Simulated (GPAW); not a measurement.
The system is InGaN2.

```
In Ga N
1.0
     3.39929    0.00000    0.00000
    -1.69964    2.94387    0.00000
     0.00000    0.00000    5.55161
In Ga N
1 1 2
Direct
  0.00000 0.00000 0.99840
  0.66667 0.33333 0.49536
  0.00000 0.00000 0.60222
  0.66667 0.33333 0.14562
```

The cell comes from a database or a generator and needn't be the stable form of this composition.

Program: GPAW 26.7.0. Alike in all runs: no spin polarisation; cell as given; cutoff (eV) 800; smearing fermi-dirac 0.05 eV. Hardware: 1 thread of Arm Neoverse V2 (shared host).

Q: Order these runs on this cell by their wall time, lowest first.
A. task band structure; level r2SCAN; potentials or basis GPAW PAW data sets (gpaw-data 1.2.1), pw; k mesh 7 × 7 × 4; band path GMKGALHA,LM,KH; band points 100
B. task band structure; level PBEsol; potentials or basis PAW data sets generated in the run's folder for this functional, pw; k mesh 7 × 7 × 4; band path GMKGALHA,LM,KH; band points 100
C. task single point; level PBEsol; potentials or basis PAW data sets generated in the run's folder for this functional, pw; k mesh 9 × 9 × 5

A: C (61 s), B (120 s), A (350 s).

Not every run made on this cell is shown here.
